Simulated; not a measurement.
## LiAg under strains and displacements

Level of theory: DFT PBE, scalar-relativistic, plane waves, PAW.

Plane waves to 420 eV, a k mesh through Γ of 14×14×14 on the computed 2-atom cell and Gaussian smearing (0.10 eV); no spin polarisation.

Reference cell:

```
CELL_PARAMETERS angstrom
3.16800 0.00000 0.00000
0.00000 3.16800 0.00000
0.00000 0.00000 3.16800
ATOMIC_POSITIONS crystal
Li 0.00000 0.00000 0.00000
Ag 0.50000 0.50000 0.50000
```

Each variant moves atoms of this cell by the vectors given, if any (Å), and then applies a symmetric strain (tensor components, Cartesian axes). The reference cell isn't relaxed at this level. Energies are per atom at zero smearing, counted from the lowest variant. Pressure is positive in compression.

1. strain (xx yy zz yz xz xy, %) 4.88 4.88 4.88 0.00 0.00 0.00
2. strain (xx yy zz yz xz xy, %) -2.02 -2.02 -2.02 0.00 0.00 0.00
3. strain (xx yy zz yz xz xy, %) 1.58 1.58 1.58 0.00 0.00 0.00
4. strain (xx yy zz yz xz xy, %) -3.67 -3.67 -3.67 0.00 0.00 0.00

(1) Order the variants by energy, lowest first.

(2) Order them by pressure, highest first.

Answers

(1) 3 (0.0 meV/atom), 2 (8.5 meV/atom), 1 (29.6 meV/atom), 4 (31.6 meV/atom).

(2) 4 (6.69 GPa), 2 (3.46 GPa), 3 (-1.40 GPa), 1 (-4.03 GPa).

Timing: 4 timed runs behind this (PBE single point; inputs of 2 atoms) took 4.5 to 5 s of wall time each, on one thread (processor not recorded). The program was a development build.
